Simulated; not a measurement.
HfPbO3:

```xyz
5
Lattice="4.1555 0.0000 0.0000 0.0000 4.1555 0.0000 0.0000 0.0000 4.1555" Properties=species:S:1:pos:R:3 pbc="T T T"
Pb    0.0000    0.0000    0.0000
Hf    2.0777    2.0777    2.0777
O     2.0777    2.0777    0.0000
O     2.0777    0.0000    2.0777
O     0.0000    2.0777    2.0777
```

The cell comes from a database or a generator and needn't be the stable form of this composition.

Base run:

```yaml
Program: an electronic-structure code
Functional: PBEsol
Potentials_or_basis: built-in PAW
Cutoff: "420 eV (not typed: the program's choice for these potentials)"
k_mesh: 7 × 7 × 7
Occupations: fermi-dirac, width 0.05 eV
Spin: no spin polarisation
Hubbard_terms: Hf d U = 1 eV
```

Its results: band gap on the k mesh 2.60 eV, indirect (least direct gap 2.73 eV); pressure -3.9 GPa.

**Question.** The run is repeated on the same cell with these changes: hubbard terms from Hf d U = 1 eV to Hf d U = 3 eV. What comes out?

**Answer.** Band gap on the k mesh 2.57 eV, indirect (least direct gap 2.71 eV); pressure -2.7 GPa.

Caveats: odd divisions of the mesh miss points on the zone boundary, where band edges often lie, so the gap on the mesh can be too wide; spin-orbit coupling is left out, which as a rule narrows the gap of such compounds by several tenths of an eV; the PAW data sets come from PBE, with cores solved anew for the run's functional, which leaves a small shift of forces and pressure.

A k mesh can miss the band edges.

Timing: of two timed runs behind this (inputs of 5 atoms), the shorter took 7.3 s of wall time and the longer 7.5 s, on 2 threads of Arm Neoverse V2. Launch command: `dft run input.yaml --threads 2 --pin off --max-ram 5632MiB --backend cpu --events-out ev --progress --plain --runs-dir out`. The hosts were shared, so the times are rough. The program was a development build.
